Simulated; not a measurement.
# Li₂O: Electric field gradients

The cell is a computed structure from the Materials Project (it need not be an observed phase), atoms as given.

```xyz
12
Lattice="5.0446 0.0000 0.0000 0.0000 3.0809 0.0000 0.0000 0.0000 5.8165" Properties=species:S:1:pos:R:3 pbc="T T T"
Li    0.0582    0.7702    0.9267
Li    0.7120    0.7702    3.3724
Li    1.8103    2.3107    0.4641
Li    2.4640    2.3107    3.8349
Li    2.5805    0.7702    1.9816
Li    3.2343    0.7702    5.3524
Li    4.3326    2.3107    2.4442
Li    4.9863    2.3107    4.8899
O     1.2433    2.3107    2.3245
O     1.2790    0.7702    5.2327
O     3.7656    2.3107    0.5838
O     3.8013    0.7702    3.4921
```

Atom numbers follow the list; atoms alike are taken as one site, whose name carries the number of the first.

Method: Kohn–Sham DFT, PBE, plane waves and PAW, scalar-relativistic, 420 eV cutoff, Γ-centred 4×7×4 k-points, Fermi–Dirac smearing 0.02 eV.

Conventions: |V_zz| ≥ |V_yy| ≥ |V_xx|, η = (V_xx − V_yy)/V_zz, C_Q = eQV_zz/h. Directions are in the Cartesian axes of the cell vectors above, for the atom listed; none is given where the gradient is under 0.02 or η is above 0.95.

```json
{"site": "Li1", "first atom": "1", "first shell": "5 O at 1.94–2.39 Å; also 8 Li at 2.30–2.53 Å", "V_zz (10²¹ V/m²)": "0.13", "η": "0.49", "direction of V_zz (x, y, z)": "0.25 0.00 0.97"}
{"site": "Li2", "first atom": "2", "first shell": "4 O at 1.94–1.96 Å; also 1 O at 3.09 Å", "V_zz (10²¹ V/m²)": "-0.094", "η": "0.07", "direction of V_zz (x, y, z)": "-0.17 0.00 0.98"}
{"site": "O", "first atom": "9", "first shell": "9 Li at 1.94–2.39 Å", "V_zz (10²¹ V/m²)": "0.40", "η": "0.52", "direction of V_zz (x, y, z)": "0.15 0.00 0.99"}
```

With these PAW files V_zz is typically within 2 to 3 % of all-electron values, but misses above 10 % occur on Li.

Run time: the run behind this (12 atoms in its input) needed 7.3 s (wall time) on one thread of Arm Neoverse V2. Command: `dft run input.yaml --threads 1 --pin off --max-ram 2560MiB --backend cpu --events-out ev --progress --plain --runs-dir out`. The host was shared, so the time is rough. The program was a development build.
